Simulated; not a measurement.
**Compressing LiIn: a fit and a missing row**

LiIn, Fd-3m, a = 6.776 Å. The structure is a COD entry; whether it is the stable form wasn't checked. The program: PBEsol, PAW, 420 eV, Γ-centred 12×12×12 mesh on 4 atoms, Gaussian smearing 0.10 eV; no spin polarisation. Symmetry fixes shape and atoms, so the cell is only scaled; pressure is positive in compression.

| V (Å³/atom) | P (GPa) |
| --- | --- |
| 17.111 | ? |
| 17.694 | 4.68 |
| 18.277 | 2.86 |
| 18.861 | 1.32 |
| 19.444 | 0.05 |
| 20.027 | -1.02 |
| 20.611 | -1.90 |
| 21.389 | -2.87 |

Question: Take V0 = 19.444 Å³/atom, count pressures from its P0 = 0.05 GPa, fit the third-order Birch–Murnaghan form to the other rows, and predict the missing pressure.

Answer: With the Eulerian strain f = ½[(V0/V)^(2/3) − 1] and y = (P − P0)/[3f(1 + 2f)^(5/2)], the form is the line y = B0 + 1.5 B0 (B0′ − 4) f. Rows (f, y): 0.03245, 40.6; 0.02106, 40.1; 0.01025, 39.3; -0.00975, 38.4; -0.01906, 37.6; -0.03079, 37.1. Means f = 0.0006933, y = 38.850; Σ(Δf)² = 0.003005, ΣΔfΔy = 0.1698; the slope is their ratio. y = 38.81 + 56.51 f GPa, so B0 = 38.8 GPa and B0′ = 4 + 2 × (56.51)/(3 × 38.81) = 4.97. At V = 17.111, f = 0.04447, y = 41.32 and P = 6.87 GPa. The run gave 6.85 GPa, so the fit is 0.02 GPa too high, a small miss on the scale of the series.

Wall time of the runs with 4 atoms in the input, where recorded: PBEsol single point (7 runs), 6.3 to 7.8 s each; PBEsol cell relaxation, 24 s. They ran on one thread of Arm Neoverse V1. Each time covers all that its run computed. The hosts were shared, so the times are rough. The program was a development build.
